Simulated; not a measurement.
Nb2N:

```
Nb N
1.0
     3.15742    0.00000    0.00000
    -1.57871    2.73441    0.00000
     0.00000    0.00000    4.85669
Nb N
2 1
Direct
  0.33333 0.66667 0.74758
  0.66667 0.33333 0.25242
  0.00000 0.00000 0.50000
```

The cell comes from a database or a generator and needn't be the stable form of this composition.

| Property | Result |
| --- | --- |
| Program | unnamed code |
| Task | relaxation of cell and atoms |
| Functional | RPBE |
| Dispersion | D3(BJ) |
| Potentials or basis | built-in PAW |
| Cutoff | 420 eV (not typed: the program's choice for these potentials) |
| k mesh | 10 × 10 × 6 |
| Occupations | fermi-dirac, width 0.05 eV |
| Spin | no spin polarisation |

At the start: volume 13.98 Å³/atom.

Q: How do energy, volume and symmetry change on relaxing?

A: It ends after 9 steps and the volume is 11.86 Å³/atom (-15.1 %); space group P-3m1 (No. 164, to 0.05 Å).

Step by step:
| step | energy change (eV) | largest force (eV/Å) | volume (Å³) |
| --- | --- | --- | --- |
| 1 | 0.0000 | 0.2347 | 41.93 |
| 2 | -0.9061 | 0.8704 | 36.11 |
| 3 | -0.9413 | 0.2277 | 35.45 |
| 4 | -0.9456 | 0.0249 | 35.63 |
| 5 | -0.9458 | 0.0228 | 35.61 |
| 6 | -0.9458 | 0.0037 | 35.62 |
| 7 | -0.9410 | 0.0037 | 35.62 |
| 8 | -0.9411 | 0.0003 | 35.59 |
| 9 | -0.9410 | 0.0003 | 35.59 |

Final structure:
```
Nb N
1.0
     2.96469    0.00000    0.00000
    -1.48234    2.56749    0.00000
     0.00000    0.00000    4.67628
Nb N
2 1
Cartesian
  0.0000 1.7117 3.5368
  1.4823 0.8558 1.1395
  0.0000 0.0000 2.3381
```

Caveat: the volume moved by over 15 %; the plane-wave basis is chosen anew once the cell has moved, so the energies of steps on either side of that aren't comparable; pairwise dispersion overbinds metals, which lowers pressure and volume; the PAW data sets come from PBE, with cores solved anew for the run's functional, which leaves a small shift of forces and pressure.

The RPBE+D3(BJ) cell relaxation behind this (3 atoms in its input) took 13 s of wall time on 2 threads of Arm Neoverse V2, with a peak memory of 0.36 GiB. Command: `dft run input.yaml --threads 2 --pin off --max-ram 5632MiB --backend cpu --events-out ev --progress --plain --runs-dir out`. The host was shared, and the program was a development build.
